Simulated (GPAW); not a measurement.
Wanted: an ASE script for a GPAW 26.7.0 run.

* Task: equation of state
* Functional: optPBE-vdW
* Potentials or basis: GPAW PAW data sets (gpaw-data 1.2.1)
* Cutoff: 600 eV
* Basis: pw
* k mesh: 6 × 6 × 3
* Occupations: fermi-dirac, width 0.05 eV
* Spin: no spin polarisation
* Maxiter: 150
* Eos scales: [0.94, 0.96, 0.98, 1.0, 1.02, 1.04, 1.06]

The structure of GaAs lies in POSCAR:

```
GaAs
1.0
    3.9935904432      0.0000000000      0.0000000000
   -1.9967952216      3.4585507761      0.0000000000
    0.0000000000      0.0000000000      6.5861091900
As Ga
2 2
Direct
    0.6666666667      0.3333333333      0.8740159000
    0.3333333333      0.6666666667      0.3740159000
    0.6666666667      0.3333333333      0.4999841000
    0.3333333333      0.6666666667      0.9999841000
```

Measurements of this composition are mostly on another form, of space group No. 216.

One way to write it, as run:

run.py

```python
from ase.eos import EquationOfState
from ase.io import Trajectory, read
from ase.units import GPa
from gpaw import GPAW, PW

atoms = read('POSCAR')

traj = Trajectory('eos.traj', 'w')
volumes, energies = [], []
for x in [0.94, 0.96, 0.98, 1.0, 1.02, 1.04, 1.06]:
    a = atoms.copy()
    a.set_cell(atoms.cell * x**(1 / 3), scale_atoms=True)
    calc = GPAW(mode=PW(600),
                xc={'name': 'optPBE-vdW', 'backend': 'libvdwxc'},
                kpts={'size': (6, 6, 3), 'gamma': True},
                occupations={'name': 'fermi-dirac', 'width': 0.05},
                nbands=18,
                convergence={'density': 1e-05, 'energy': 1e-05},
                maxiter=150,
                txt=f'eos-{x:.2f}.txt')
    a.calc = calc
    energies.append(a.get_potential_energy(force_consistent=True))
    volumes.append(a.get_volume())
    calc.write(f'eos-{x:.2f}.gpw')
    traj.write(a)
    print(f'{x:.2f} {volumes[-1]:10.4f} A^3 {energies[-1]:14.6f} eV', flush=True)

v0, e0, B = EquationOfState(volumes, energies, eos='birchmurnaghan').fit()
print(f'V0 = {v0:.4f} A^3, E0 = {e0:.6f} eV, B0 = {B / GPa:.2f} GPa')
```

Potentials or basis: GPAW PAW data sets (gpaw-data 1.2.1), pw.

Run with:

```sh
$ OMP_NUM_THREADS=1 python run.py
```

Results of the run:

```yaml
Equilibrium_volume: "24.45 Å³/atom (rough: see the caveat)"
Bulk_modulus_at_fixed_shape_and_positions: 57 GPa (rough)
```

Caveat: the minimum lies near or beyond the end of the volumes run; the cell was scaled at fixed shape and fractional positions, which overstates the stiffness of a crystal with free parameters, most of all of layers and chains; the PAW data sets were made with another functional, which shifts forces and pressure a little.

Wall time 2.2 min on 1 thread of Arm Neoverse V1, with other jobs on the host, peak memory 0.48 GiB.
